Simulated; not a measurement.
Varying the input for BN

All trials start from this input:

```yaml
crystal:
  lattice:
    - [0.0, 1.813001, 1.813001]
    - [1.813001, 0.0, 1.813001]
    - [1.813001, 1.813001, 0.0]
  atoms:
    - { symbol: B, position: [0.0, 0.0, 0.0] }
    - { symbol: "N", position: [0.75, 0.75, 0.75] }
basis:
  ecutwfc: 420
kpoints:
  mp_grid: { grid: [12, 12, 12] }
hamiltonian:
  xc: pbe
scf:
  occupations: { method: gaussian, width: 0.1 }
output:
  forces: true
  stress: true
  eigenvalues: true
```

Command:

```bash
dft run input.yaml --threads 1 --pin off --max-ram 1331MiB --backend cpu --events-out ev --progress --plain --runs-dir out
```

The run converges in 6 SCF iterations on 72 irreducible k-points: pressure -0.41 GPa, gap on the sampled k-points 4.46 eV.

These settings were drawn at random to show what each does; none of the numbers is a converged property of the crystal. Each trial's input is given as a difference from the reference's; energies are extrapolated to zero smearing where there is one, and pressure is positive in compression. Charged cells sit in a uniform background, and their pressures hang on that convention.

Question: Trial 1:

```diff
 crystal:
+  symmetry: { detect: false }
 basis:
-  ecutwfc: 420
+  ecutwfc: "15 Ha"
 hamiltonian:
-  xc: pbe
+  xc: rpbe
 scf:
-  occupations: { method: gaussian, width: 0.1 }
+  occupations: { method: cold, width: 0.13 }
```

How does this run end?

Answer: The run converges in 5 SCF iterations on 868 irreducible k-points: pressure 5.38 GPa, gap on the sampled k-points 4.49 eV. It warns that the cutoff lies under the recommended one, 420 eV for these potentials.

Question: Trial 2:

```diff
+total_charge: -1
 basis:
-  ecutwfc: 420
+  ecutwfc: "15 Ha"
 kpoints:
-  mp_grid: { grid: [12, 12, 12] }
+  mp_grid: { kspacing: 0.87 }
+  band_path: { path: [VBM, CBM], npoints: 5 }
 hamiltonian:
-  xc: pbe
+  xc: lda-pz81
 scf:
+  mixing: { algorithm: anderson, ndim: 1, beta: 0.02, preconditioner: none }
+  initial_density: { chi_scale: 0, normalization: atom }
+  self_checks: high
+  max_iter: 78
```

What does the program give?

Answer: The program refuses the input:

```text
Error: YAML parse error: error: line 16 column 7: hamiltonian.xc: unknown variant `lda-pz81`, expected one of `lda`, `lda-pw`, `pw92`, `pbe`, `pbesol`, `rpbe`, `revpbe`, `blyp`, `pbe0`, `revpbe0`, `b3lyp`, `b3lyp5`, `hse06`, `wpbeh`, `hiss`, `lc_wpbe`, `cam_b3lyp`, `hf`, `r2scan` …
```

Next try, with these keys changed back:

```diff
 hamiltonian:
-  xc: lda-pz81
+  xc: pbe
```

The run converges in 44 SCF iterations on 8 irreducible k-points: pressure -16.66 GPa (with the neutralising background of the charged cell), no gap. It warns that the cutoff lies under the recommended one, 420 eV for these potentials.

Question: Trial 3 (strained):

```diff
 crystal:
   lattice:
-    - [0.0, 1.813001, 1.813001]
-    - [1.813001, 0.0, 1.813001]
-    - [1.813001, 1.813001, 0.0]
+    - [0.063298881, 1.6776805537, 1.8257621545]
+    - [2.0671216757, -0.087173348, 1.9762343834]
+    - [1.8855527993, 1.6465839063, 0.0943955284]
 kpoints:
-  mp_grid: { grid: [12, 12, 12] }
+  mp_grid: { kspacing: 1.5 }
 scf:
+  mixing: { beta: 0.2, ndim: 4, globalisation: backtrack }
+  initial_density: { chi_scale: 0, normalization: atom }
+  eigensolver: { kind: davidson }
+  max_iter: 78
 output:
-  eigenvalues: true
+  eigenvalues: false
```

How does this run end?

Answer: The run converges in 10 SCF iterations on 10 irreducible k-points: energy 431 meV per atom above the reference, pressure -0.19 GPa, largest force 0.733 eV/Å.

Question: Trial 4:

```diff
 basis:
-  ecutwfc: 420
+  ecutwfc: 310
+  ecutrho_ratio: 6
 kpoints:
-  mp_grid: { grid: [12, 12, 12] }
+  mp_grid: { grid: [6, 6, 6], shift: [0.4, 0.33, 0.97] }
 scf:
-  occupations: { method: gaussian, width: 0.1 }
+  occupations: { method: methfessel_paxton, width: "0.005 Ry" }
+  eigensolver: { kind: davidson }
+  max_iter: 87
```

What happens?

Answer: The run converges in 5 SCF iterations on 216 irreducible k-points: energy 104 meV per atom above the reference, pressure -1.56 GPa, gap on the sampled k-points 4.85 eV. It warns that the cutoff lies under the recommended one, 420 eV for these potentials; that the mesh lowers the symmetry.

Question: Trial 5:

```diff
+magnetization:
+  spin_polarized: true
+  initial_magnetization: 4.0
+  spin_locking: { lock_magnetization: hard }
```

What does the program give?

Answer: The run converges in 7 SCF iterations on 72 irreducible k-points: energy 11.88 eV per atom above the reference, pressure 261 GPa, cell moment 4.00 μB. It warns that the SCF threshold is loose for the stress.

Question: Trial 6 (origin moved):

```diff
 crystal:
   atoms:
-    - { symbol: B, position: [0.0, 0.0, 0.0] }
-    - { symbol: "N", position: [0.75, 0.75, 0.75] }
+    - { symbol: B, position: [0.235, 0.58, 0.338] }
+    - { symbol: "N", position: [0.985, 1.33, 1.088] }
 basis:
+  ecutrho_ratio: 3
 hamiltonian:
-  xc: pbe
+  xc: lda
 scf:
+  mixing:
+    algorithm: broyden
+    beta: 0.043
+    ndim: 1
+    preconditioner: local_kerker
+  initial_density: { chi_scale: 0, normalization: atom }
+  max_iter: 72
```

What does the program give?

Answer: The run converges in 46 SCF iterations on 72 irreducible k-points: pressure -14.22 GPa, gap on the sampled k-points 4.35 eV. It warns that the density cutoff lies under the recommended one.

Question: Trial 7:

```diff
 kpoints:
-  mp_grid: { grid: [12, 12, 12] }
+  mp_grid: { grid: [12, 12, 12], kspacing: 0.4 }
 scf:
+  max_iter: 66
```

What happens?

Answer: The program refuses the input:

```text
Error: invalid value for `kpoints.mp_grid.kspacing`: mutually exclusive with `grid` — set one or the other
```

Question: Trial 8:

```diff
+total_charge: 0.1
 basis:
+  ecutrho_ratio: 10
 scf:
+  max_iter: 300
```

What does the program give?

Answer: The run converges in 6 SCF iterations on 72 irreducible k-points: pressure 6.30 GPa (with the neutralising background of the charged cell), no gap.

Question: Trial 9 (volume scaled):

```diff
 crystal:
   lattice:
-    - [0.0, 1.813001, 1.813001]
-    - [1.813001, 0.0, 1.813001]
-    - [1.813001, 1.813001, 0.0]
+    - [0.0, 1.9158376897, 1.9158376897]
+    - [1.9158376897, 0.0, 1.9158376897]
+    - [1.9158376897, 1.9158376897, 0.0]
 basis:
-  ecutwfc: 420
+  ecutwfc: "22 Ry"
 kpoints:
-  mp_grid: { grid: [12, 12, 12] }
+  mp_grid: { grid: [2, 2, 2] }
 scf:
+  mixing: { algorithm: msr1 }
+  initial_density: { chi_scale: 0, normalization: atom }
+  max_iter: 80
+  convergence: { dr2_threshold: "1e-5 eV" }
+relax:
+  adjacent_minimum: "off"
+  f_tol: 0.03
+  max_steps: 10
```

What does the program give?

Answer: The relaxation ends after 1 step and 6 SCF iterations, 0.00 meV per atom in free energy under its start, at 7.03 Å³/atom: energy 1.37 eV per atom above the reference, pressure -32.92 GPa, gap on the sampled k-points 3.91 eV. It warns that the cutoff lies under the recommended one, 420 eV for these potentials; that the SCF threshold is loose for the forces; that the SCF threshold is loose for the stress.

Question: Trial 10 (volume scaled):

```diff
 crystal:
   lattice:
-    - [0.0, 1.813001, 1.813001]
-    - [1.813001, 0.0, 1.813001]
-    - [1.813001, 1.813001, 0.0]
+    - [0.0, 1.893940484, 1.893940484]
+    - [1.893940484, 0.0, 1.893940484]
+    - [1.893940484, 1.893940484, 0.0]
 kpoints:
-  mp_grid: { grid: [12, 12, 12] }
+  mp_grid: { grid: [4, 4, 4] }
 hamiltonian:
-  xc: pbe
+  xc: pbesol
+  dispersion: d3bjatm
 scf:
+  mixing: { algorithm: msr1, ndim: 12, preconditioner: ldos }
+  convergence: { dr2_threshold: "1e-9 eV" }
+  max_iter: 73
```

How does this run end?

Answer: The run converges in 7 SCF iterations on 8 irreducible k-points: pressure -45.21 GPa, gap on the sampled k-points 4.10 eV. It warns that the SCF threshold is loose for the stress.

Question: Trial 11:

```diff
 basis:
-  ecutwfc: 420
+  ecutwfc: "17 Ry"
 kpoints:
-  mp_grid: { grid: [12, 12, 12] }
+  mp_grid: { grid: [11, 5, 2] }
 hamiltonian:
+  hubbard: { sites: [{ species: "N", l: p, u_eff: 1.1 }], projectors: atomic }
 scf:
-  occupations: { method: gaussian, width: 0.1 }
+  occupations: { method: fermi_dirac, width: "3000 K" }
+relax:
+  adjacent_minimum: "off"
+  f_tol: 0.03
+  max_steps: 10
+  cell: { p_target: -3 }
```

What does the program give?

Answer: It warns that the cutoff lies under the recommended one, 420 eV for these potentials; that the mesh lowers the symmetry. The run stops unconverged after 49 SCF iterations:

```text
Error: variable-cell relaxation did not converge after 10 `relax_step` rows, as none of its last 1 fresh-basis SCF(s) at a relaxed cell met both thresholds with a finite energy. The last misses `relax …
```

Next try, with these keys changed back:

```diff
-relax:
-  adjacent_minimum: "off"
-  f_tol: 0.03
-  max_steps: 10
-  cell: { p_target: -3 }
```

The run converges in 7 SCF iterations on 56 irreducible k-points: pressure 20.94 GPa (unreliable at so low a cutoff), largest force 0.234 eV/Å (unreliable too), gap on the sampled k-points 4.84 eV. It warns that the cutoff lies under the recommended one, 420 eV for these potentials; that the mesh lowers the symmetry. Under a U the state reached may not be the lowest.

Question: Trial 12:

```diff
+total_charge: 0.25
 hamiltonian:
-  xc: pbe
+  xc: revpbe
```

How does this run end?

Answer: The run converges in 6 SCF iterations on 72 irreducible k-points: pressure 21.74 GPa (with the neutralising background of the charged cell), no gap.

Run times: 13 of the runs behind this (inputs of 2 atoms; 1 unconverged or failed) lasted 0.99 to 17 s of wall time each (median 2.8 s), on one thread (processor not recorded). Of these: PBE relaxation, 0.99 s; PBE+U single point, 1.9 s; revPBE single point, 2.3 s; PBE single point (6 runs), 1.2 to 5.1 s each; LDA single point, 8.2 s; RPBE single point, 17 s. This isn't a like-for-like benchmark. The program was a development build.
